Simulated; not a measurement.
## Hf$_{2}$S: a faulty run and its cure

Intended: Hf$_{2}$S, PBEsol, plane waves and PAW. The input:

```yaml
crystal:
  lattice:
    - [3.3742737662, 0.0, 0.0]
    - [-1.6871368831, 2.9222068008, 0.0]
    - [0.0, 0.0, 11.71740703]
  atoms:
    - { symbol: Hf, position: [0.0, 0.0, 0.25] }
    - { symbol: Hf, position: [0.3333333333, 0.6666666667, 0.39981164] }
    - { symbol: Hf, position: [0.6666666667, 0.3333333333, 0.60018836] }
    - { symbol: Hf, position: [0.3333333333, 0.6666666667, 0.10018836] }
    - { symbol: S, position: [0.0, 0.0, 0.75] }
    - { symbol: S, position: [0.6666666667, 0.3333333333, 0.89981164] }
basis:
  ecutwfc: 420
kpoints:
  mp_grid: { grid: [12, 12, 4] }
hamiltonian:
  xc: pbesol
scf:
  occupations: { method: gaussian, width: 0.1 }
  max_iter: 88
output:
  forces: true
  stress: true
  eigenvalues: true
```

Command:

```bash
dft run input.yaml --threads 1 --pin off --max-ram 2560MiB --backend cpu --events-out ev --progress --plain --runs-dir out
```

The program printed (HF is the Harris–Foulkes energy, dr2 the density residual in eV):

```text
Pseudopotential: Hf, paw, valence charge 26, recommended cutoff 420 eV (normal)
Pseudopotential: S, paw, valence charge 6, recommended cutoff 420 eV (normal)
Crystal: 6 atoms, lattice volume = 115.537 Å³
Basis set: ecut = 420 eV, 2271 PW (Γ), exchange–correlation on 48×48×160 points (8 copies of the dense FFT grid, shifted against one another)
Bands: 70, of which v1, the nominal top of the filled ones, is band 58 counted from 1 (57 counted from 0)
Symmetry: 6 space group operations
Space group: P3m1 (ITA 156), of the structure as read, at distance tolerance 4.9e-5 Å
k-points: 69 of 576 (time reversal used)
PAW frozen core: Hf, regenerated for the run's functional, and the local potential with it (the file was generated under x = pbe(κ = 0.804, μ = 0.2195), c = pbe(β = 0.0667))
PAW frozen core: S, regenerated for the run's functional, and the local potential with it (the file was generated under x = pbe(κ = 0.804, μ = 0.2195), c = pbe(β = 0.0667))
Initial density: superposition of atomic densities, corrected by the library's trained network
SCF iter   1: HF=-64160.542629 eV  Δρ=1.82e-2  dr2=4.69e0
SCF iter   2: HF=-64160.442940 eV  Δρ=9.88e-3  dr2=1.53e0
SCF iter   3: HF=-64160.394893 eV  Δρ=2.05e-3  dr2=3.05e-2
SCF iter   4: HF=-64160.392034 eV  Δρ=1.28e-3  dr2=7.10e-3
   ...
SCF iter   9: HF=-64160.390683 eV  Δρ=1.21e-5  dr2=1.98e-7
SCF iter  10: HF=-64160.390683 eV  Δρ=8.77e-6  dr2=1.19e-7
SCF iter  11: F=-64160.390683 eV  HF=-64160.390683 eV  Δρ=4.10e-6  dr2=2.77e-8
SCF 1 converged in 11 iterations: F = -64160.390683 eV  dr2 = 2.77e-8
SCF converged after 11 iterations
Free energy (F): -64160.390683 eV
E sigma→0 (E₀):  -64160.376450 eV
Entropy (-TS):   -0.028465 eV (-4.744 meV/atom)
Fermi energy:    17.294580 eV
--- Forces (eV/Å), atoms counted from 1 ---
  atom   1  Hf    -0.00000000     0.00000000     0.69291379
  atom   2  Hf    -0.00000000     0.00000000     2.99431578
  atom   3  Hf    -0.00000000    -0.00000000     1.53508434
  atom   4  Hf     0.00000000    -0.00000000    -6.56409756
  atom   5  S      0.00000000     0.00000000    -2.67683185
  atom   6  S     -0.00000000    -0.00000000     4.01865467
--- Stress (GPa, compression-positive) ---
        5.161278       0.000000      -0.000000
        0.000000       5.161278      -0.000000
       -0.000000      -0.000000      10.378644
  P = ⅓ Tr σ = 6.9004 GPa (69.004 kbar)
```

Task: What is the cause?
A. A Hubbard U on a shell that the atom lacks
B. Starting moments far too small
C. An atom listed twice
D. Two atoms' positions swapped
E. No spin polarisation on a magnet

Result: D. Two unlike atoms sit on each other's sites. The cure is the atoms on their own sites.

Mended input, as a difference (which also takes the iteration limit of the reference run):

```diff
 crystal:
   atoms:
-    - { symbol: Hf, position: [0.0, 0.0, 0.25] }
+    - { symbol: Hf, position: [0.66666667, 0.33333333, 0.89981164] }
-    - { symbol: S, position: [0.6666666667, 0.3333333333, 0.89981164] }
+    - { symbol: S, position: [0.0, 0.0, 0.25] }
 scf:
-  max_iter: 88
```

The mended run converges, with a pressure of -2.84 GPa, a largest force of 0.195 eV/Å, no gap. The faulty run's energy lay 1.35 eV per atom higher.

The mended run took 27 s on 1 thread of Arm Neoverse V2, with other jobs on the host, peak memory 0.57 GiB.